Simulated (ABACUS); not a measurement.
ThP under changes of volume

One of the cells (25.187 Å³/atom); the others are scaled copies at fixed shape and fractional positions:

```xyz
2
Lattice="0.0000 2.9313 2.9313 2.9313 0.0000 2.9313 2.9313 2.9313 0.0000" Properties=species:S:1:pos:R:3 pbc="T T T"
Th    2.9313    2.9313    2.9313
P     0.0000    0.0000    0.0000
```

```yaml
Program: ABACUS 3.10.1
Functional: PBE
Potentials_or_basis: PseudoDojo NC SR 0.4.1 PBE standard, unnamed-code NC actinides
Cutoff: 952 eV
Density_cutoff: 3810 eV
Basis: plane waves
k_mesh: 8 × 8 × 8
Occupations: fermi-dirac, width 0.05 eV
Spin: no spin polarisation
```

| volume (Å³/atom) | energy over the lowest point (meV/atom) | pressure (GPa) |
| --- | --- | --- |
| 23.705 | ? | ? |
| 24.199 | 13.31 | 4.7 |
| 24.693 | 2.92 | 2.1 |
| 25.187 | 0.00 | -0.2 |
| 25.681 | 3.82 | -2.3 |
| 26.175 | 13.71 | -4.1 |

Question: What does the run at 23.705 Å³/atom give?

Answer: Energy over the lowest point 31.99 meV/atom; pressure 7.5 GPa.

Worked out: A Birch-Murnaghan fit of order 3 (a polynomial in V^(-2/3)) to the other rows has its minimum at 25.15 Å³/atom with B0 = V·E''(V) = 112 GPa and B' = 4.3. It gives 32.00 meV/atom at 23.705 Å³/atom, against the run's 31.99, and -dE/dV = 7.5 GPa, against 7.5.

Energies are extrapolated to zero smearing.

Caveats: there are fewer bands than atomic start orbitals, so a level may be missed at k points of high symmetry.

Cost: 6 timed runs behind this (PBE equation of state; inputs of 2 atoms) took 10 to 11 s of wall time each (median 10 s), on 4 MPI ranks of Intel Xeon Platinum 8559C (Emerald Rapids). Launch command: `OMP_NUM_THREADS=1 mpirun -np 4 abacus > log`. The hosts were shared with other jobs.
